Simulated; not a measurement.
# A series in displacement on SnClF

All results are calculated. One atom of a crystal moved along a line, all else fixed, by plane-wave density functional theory with PAW datasets, free energies less that of the undisturbed cell, pressure positive in compression; scalar-relativistic.

The cell before atoms are moved (space group P4/nmm, No. 129):
```
CELL_PARAMETERS angstrom
3.97130 0.00000 0.00000
0.00000 3.97130 0.00000
0.00000 0.00000 7.24200
ATOMIC_POSITIONS crystal
Sn 0.00000 0.50000 0.79590
Sn 0.50000 0.00000 0.20410
Cl 0.50000 0.00000 0.65120
Cl 0.00000 0.50000 0.34880
F 0.50000 0.50000 0.00000
F 0.00000 0.00000 0.00000
```

Settings of every row: functional PBEsol; dispersion none; spin none; wave cutoff 420 eV; k mesh 8x8x4; occupations gaussian; smearing width 0.05 eV; k shift 0x0x0; start relaxed; moved atom 1; direction -0.80221, 0, 0.59704 Cartesian unit vector.

Limits: the cell comes from a prototype or a list of computed structures and needn't be the stable phase.

```
row  displacement (Å)  pressure (GPa)  energy change (eV a cell)  force along direction (eV/Å summed over the moved atoms)
  1              -0.3          -0.359                     0.0779                                                    0.5556
  2             -0.18          -0.412                     0.0271                                                    0.3036
  3             -0.06           -0.21                      0.003                                                    0.1011
  4                 0          -0.011                          0                                                   -0.0015
  5              0.12               ?                          ?                                                         ?
  6              0.24           1.518                     0.0695                                                   -0.6927
  7               0.3           2.124                     0.1205                                                   -1.0252
```

Question: what pressure should row 5 give?

Worked fit of pressure. Take t = displacement, in Å. The shown rows have t = -0.3, -0.18, -0.06, 0, 0.24, 0.3. Least squares give pressure = −0.0058 + 4.0924 × t + 9.812 × t² GPa; a straight line predicts inner rows, each left out in turn, worse (root mean square 0.36 against 0.022 GPa). The rows lie off it by -0.009, 0.013, 0.006, -0.005, -0.024, 0.019 (root mean square 0.014 GPa). The withheld row has t = 0.12, so the fit gives −0.0058 + 4.0924 × (0.12) + 9.812 × (0.12)² = 0.627 GPa.

The calculation gave 0.595 GPa. The fit lies 0.032 GPa (5.4 % of the value, 1.3 % of the column's range) above it; its largest miss of a shown row is 0.024 GPa.

The other values of row 5: energy change 0.0147 eV a cell; force along direction -0.2614 eV/Å summed over the moved atoms.
